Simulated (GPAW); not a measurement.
The system is ZnSe (Stilleite).

```
Se Zn
1.0
     0.00000    2.83380    2.83380
     2.83380    0.00000    2.83380
     2.83380    2.83380    0.00000
Se Zn
1 1
Cartesian
  4.2507 4.2507 4.2507
  0.0000 0.0000 0.0000
```

```yaml
Program: GPAW 26.7.0
Task: relaxation of cell and atoms
Functional: revPBE
Potentials_or_basis: the program's PAW data sets (release 1.2.1) made for this functional
Cutoff: 600 eV
Basis: pw
k_mesh: 8 × 8 × 8
Occupations: fermi-dirac, width 0.05 eV
Spin: no spin polarisation
```

At the start: pressure 3.8 GPa; volume 22.76 Å³/atom.

Q: Where does the relaxation end?

A: Over 4 steps the energy falls by 17.1 meV/atom and the volume is 24.24 Å³/atom (+6.5 %); space group F-43m (No. 216, to 0.05 Å).

The path:
```tsv
step	energy change (eV)	largest force (eV/Å)	pressure (GPa)	volume (Å³)
1	0.0000	0.0000	3.85	45.51
2	-0.0116	0.0000	3.06	46.05
3	-0.0340	0.0000	0.20	48.31
4	-0.0342	0.0000	0.01	48.49
```

Final structure:
```
Se Zn
1.0
     0.00000    2.89425    2.89425
     2.89425    0.00000    2.89425
     2.89425    2.89425    0.00000
Se Zn
1 1
Direct
  0.75000 0.75000 0.75000
  0.00000 0.00000 0.00000
```

Caveat: the real-space grid changes only in steps as the cell moves.

Cost: the revPBE cell relaxation behind this (2 atoms in its input) took 67 s (wall time) on one thread of Intel Xeon Platinum 8259CL (Skylake/Cascade Lake). The host was shared, so the time is rough.
